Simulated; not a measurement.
**Elastic constants of NbAs2: input and output**

Level of theory: DFT LDA, scalar-relativistic, plane waves, PAW.

Launched with:
```bash
dft run input.yaml --threads 2 --pin off --max-ram 6144MiB --backend cpu --events-out ev --progress --plain --runs-dir out
```

Input (bare energies are in eV):
```yaml
crystal:
  lattice:
    - [4.6381222804, -1.6711884831, 0.0027956444]
    - [4.6381222804, 1.6711884831, 0.0027956444]
    - [-3.7893528366, 0.0, 6.7294526433]
  atoms:
    - { symbol: Nb, position: [0.1570135312, 0.1570135312, 0.1957095674] }
    - { symbol: Nb, position: [0.8429864688, 0.8429864688, 0.8042904326] }
    - { symbol: As, position: [0.4053218383, 0.4053218383, 0.1083364947] }
    - { symbol: As, position: [0.5946781617, 0.5946781617, 0.8916635053] }
    - { symbol: As, position: [0.8587730511, 0.8587730511, 0.4713873015] }
    - { symbol: As, position: [0.1412269489, 0.1412269489, 0.5286126985] }
basis:
  ecutwfc: 420
kpoints:
  mp_grid: { grid: [12, 12, 6] }
hamiltonian:
  xc: lda
scf:
  occupations: { method: fermi_dirac, width: 0.15 }
output:
  forces: true
  stress: true
  eigenvalues: true
elastic:
  mode: relaxed_ion
  amplitude: 0.005
  stencil: two_point
```

From the output:
```
--- Elastic constants: 6 strain directions × 2 members + reference (group order 4) ---
  dense FFT box of the reference and of every strained cell: 36×36×54
  strains applied: 11, 22, 33, 23, 13, 12; error gains: componentwise 1.00 (the most a stress slope's error grows in a printed constant), spectral 1.00 (1 for all six strains in a standard setting)
  reference relaxed by the batch: 4 steps; max|allowed force component| 4.34e-4 eV/Å at the deck's positions, 4.24e-6 at the last accepted step, 4.24e-6 by the solve of record
  largest displacement 3.2e-5 Å; the constants are those of the deck's cell at these positions:
  atoms:
    - { symbol: Nb, position: [0.15701145950522927, 0.15701145950522927, 0.19570677835541841] }
    - { symbol: Nb, position: [0.8429885404947708, 0.8429885404947708, 0.8042932216445816] }
    - { symbol: As, position: [0.40532066722664956, 0.40532066722664956, 0.10833834809575038] }
    - { symbol: As, position: [0.5946793327733505, 0.5946793327733505, 0.8916616519042496] }
    - { symbol: As, position: [0.8587692560653155, 0.8587692560653155, 0.4713861829945316] }
    - { symbol: As, position: [0.14123074393468463, 0.14123074393468463, 0.5286138170054686] }
  C = ∂σ_k/∂η_j (tension-positive GPa; Voigt order 11 22 33 23 13 12):
       343.012     71.111     82.183     -0.000     -1.396     -0.000
        71.128    228.326     91.089      0.000     14.511     -0.000
        82.189     91.061    253.105     -0.000     -3.549     -0.000
        -0.000      0.000      0.000    129.758     -0.000     18.746
        -1.380     14.514     -3.529     -0.000     93.857     -0.000
         0.000      0.000      0.000     18.745     -0.000     86.246
  reference stress σ⁰ (GPa):      0.002     -0.001     -0.002      0.000      0.000      0.000
  C* (energy form; C + prestress term) asymmetry max|C*_kj − C*_jk| = 2.872e-2 GPa — a small one proves nothing (zero by symmetry where the batch's group is 432, −43m or m−3m); a large one is finite-difference/SCF noise where every solve ...
  moduli (Voigt/Reuss/Hill, GPa): K = 145.91/142.80/144.35   G = 100.64/94.50/97.57   E = 238.89   ν = 0.224
  mechanically stable: yes (min eigenvalue of sym C = 79.28 GPa)
  strain η (Voigt 11):  stress-route row diagonal C_11 = 343.01 GPa, energy-path curvature d²(F+E_count+ΔE)/dδ²/Ω₀ = 343.01 GPa
         δ    σ_11 (GPa) F (eV) n_scf n_hpsi n_pw
    -5.000e-3      -1.7479      -27983.5265045       6  141809   2058   relax 4 steps, max|allowed force component| 9.33e-6 eV/Å
     5.000e-3       1.6822      -27983.5265669       6  141566   2078   relax 6 steps, max|allowed force component| 6.93e-6 eV/Å
  strain η (Voigt 22):  stress-route row diagonal C_22 = 228.33 GPa, energy-path curvature d²(F+E_count+ΔE)/dδ²/Ω₀ = 228.32 GPa
         δ    σ_22 (GPa) F (eV) n_scf n_hpsi n_pw
    -5.000e-3      -1.1593      -27983.5274468       6  141684   2055   relax 4 steps, max|allowed force component| 4.36e-5 eV/Å
     5.000e-3       1.1240      -27983.5274922       6  141534   2077   relax 4 steps, max|allowed force component| 1.12e-5 eV/Å
  strain η (Voigt 33):  stress-route row diagonal C_33 = 253.10 GPa, energy-path curvature d²(F+E_count+ΔE)/dδ²/Ω₀ = 253.13 GPa
         δ    σ_33 (GPa) F (eV) n_scf n_hpsi n_pw
    -5.000e-3      -1.2804      -27983.5272459       6  141521   2055   relax 5 steps, max|allowed force component| 1.24e-5 eV/Å
     5.000e-3       1.2507      -27983.5272857       6  141383   2082   relax 5 steps, max|allowed force component| 1.31e-5 eV/Å
  strain η (Voigt 23):  stress-route row diagonal C_44 = 129.76 GPa, energy-path curvature d²(F+E_count+ΔE)/dδ²/Ω₀ = 129.77 GPa
         δ    σ_23 (GPa) F (eV) n_scf n_hpsi n_pw
    -5.000e-3      -0.6488      -27983.5282711       6  253842   2061   relax 5 steps, max|allowed force component| 1.87e-5 eV/Å
     5.000e-3       0.6488      -27983.5282711       6  253895   2061   relax 5 steps, max|allowed force component| 2.01e-5 eV/Å
  strain η (Voigt 13):  stress-route row diagonal C_55 = 93.86 GPa, energy-path curvature d²(F+E_count+ΔE)/dδ²/Ω₀ = 93.86 GPa
         δ    σ_13 (GPa) F (eV) n_scf n_hpsi n_pw
    -5.000e-3      -0.4681      -27983.5285644       6  140924   2069   relax 4 steps, max|allowed force component| 4.54e-5 eV/Å
     5.000e-3       0.4705      -27983.5285609       6  140979   2058   relax 4 steps, max|allowed force component| 2.08e-5 eV/Å
  strain η (Voigt 12):  stress-route row diagonal C_66 = 86.25 GPa, energy-path curvature d²(F+E_count+ΔE)/dδ²/Ω₀ = 86.25 GPa
         δ    σ_12 (GPa) F (eV) n_scf n_hpsi n_pw
    -5.000e-3      -0.4312      -27983.5286247       6  252765   2064   relax 5 steps, max|allowed force component| 9.10e-6 eV/Å
     5.000e-3       0.4312      -27983.5286247       6  252780   2064   relax 5 steps, max|allowed force component| 3.99e-5 eV/Å
```

The run took 35 min on 2 threads of Oxide Virtual Turin-like Processor (Zen 5), with other jobs on the host, peak memory 2.2 GiB.

In a metal, frequencies and elastic constants depend on the k mesh and the smearing, soft modes and shear constants most. A semilocal functional can close a gap that the real compound has.